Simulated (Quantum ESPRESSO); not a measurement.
Crystal: TiO.

```xyz
2
Lattice="3.0310 0.0000 0.0000 -1.5155 2.6249 0.0000 0.0000 0.0000 3.2377" Properties=species:S:1:pos:R:3 pbc="T T T"
Ti    1.5155    0.8750    0.0000
O     0.0000    0.0000    1.6188
```

```yaml
Program: Quantum ESPRESSO 7.5
Task: single point
Functional: PBEsol
Potentials_or_basis: GBRV 1.5 PBEsol
Cutoff: 612 eV
Density_cutoff: 4898 eV
k_mesh: 10 × 10 × 8
Occupations: fermi-dirac, width 0.05 eV
Spin: no spin polarisation
```

On this cell: pressure -40.4 GPa; largest force under 0.003 eV/Å; band gap on the k mesh none (metal or under the smearing width).

The same run follows on a disturbed copy (atoms moved at random, drawn with an rms of 0.05 Å):

```
Ti O
1.0
     3.03100    0.00000    0.00000
    -1.51550    2.62492    0.00000
     0.00000    0.00000    3.23770
Ti O
1 1
Direct
  0.67071 0.35318 0.99238
  0.00214 0.99605 0.49966
```

Question: What does the disturbed cell give?

Answer: The energy (extrapolated to zero smearing) moves by +1.7 meV/atom; pressure -40.2 GPa; largest force 0.107 eV/Å; band gap on the k mesh 0.15 eV, direct.

Forces on the atoms (eV/Å):
```
Ti   0.050 -0.094 -0.015
O   -0.050  0.094  0.015
```

Stress tensor (GPa, compression positive):
```
-31.81  -0.99   0.05
 -0.99 -35.35  -0.13
  0.05  -0.13 -53.35
```

Caveats: the pressure on the cell as given is tens of GPa (some runs); semilocal functionals often make such compounds metallic where correlation or magnetic order opens a gap, which also shifts bond lengths (some runs); the cell as given lies far from equilibrium (some runs).

A k mesh can miss the band edges.

Of two timed runs behind this (PBEsol single point; inputs of 2 atoms), the shorter needed 12 s of wall time and the longer 30 s, on 2 MPI ranks of Intel Xeon Platinum 8259CL (Skylake/Cascade Lake). Launch command of the longer: `OMP_NUM_THREADS=1 mpirun -n 2 pw.x -nk 2 -in pw.in > pw.out`. The hosts were shared with other jobs.
